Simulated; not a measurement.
SrSi:

```xyz
4
Lattice="2.4150 -5.6650 0.0000 2.4150 5.6650 0.0000 0.0000 0.0000 4.0400" Properties=species:S:1:pos:R:3 pbc="T T T"
Sr    2.4150    1.5862    1.0100
Sr    2.4150   -1.5862    3.0300
Si    2.4150    4.9172    1.0100
Si    2.4150   -4.9172    3.0300
```

* Program: an electronic-structure code
* Task: relaxation of cell and atoms
* Functional: PBEsol
* Potentials or basis: built-in PAW
* Cutoff: 420 eV (not typed: the program's choice for these potentials)
* k mesh: 6 × 6 × 7
* Occupations: fermi-dirac, width 0.05 eV
* Spin: no spin polarisation

At the start: volume 27.64 Å³/atom.

**Question.** How do energy, volume and symmetry change on relaxing?

**Answer.** It ends after 5 steps and the volume is 26.74 Å³/atom (-3.2 %); space group Cmcm (No. 63, to 0.05 Å).

The path:
```csv
step,energy change (eV),largest force (eV/Å),volume (Å³)
1,0.0000,0.2942,110.54
2,-0.0270,0.0725,107.09
3,-0.0278,0.0063,107.02
4,-0.0279,0.0026,106.97
5,-0.0277,0.0026,106.97
```

Final structure:
```xyz
4
Lattice="2.3734 -5.6200 0.0000 2.3734 5.6200 0.0000 0.0000 0.0000 4.0099" Properties=species:S:1:pos:R:3 pbc="T T T"
Sr    2.3734    1.5649    1.0025
Sr    2.3734   -1.5649    3.0074
Si    2.3734    4.9010    1.0025
Si    2.3734   -4.9010    3.0074
```

Caveat: the plane-wave basis is chosen anew once the cell has moved, so the energies of steps on either side of that aren't comparable; the PAW data sets come from PBE, with cores solved anew for the run's functional, which leaves a small shift of forces and pressure.

The PBEsol cell relaxation behind this (4 atoms in its input) took 8 s (wall time) on 2 threads of Intel Xeon 6975P-C (Granite Rapids), with a peak memory of 0.48 GiB. Launch command: `dft run input.yaml --threads 2 --pin off --max-ram 5632MiB --backend cpu --events-out ev --progress --plain --runs-dir out`. The host was shared with other jobs. The program was a development build.
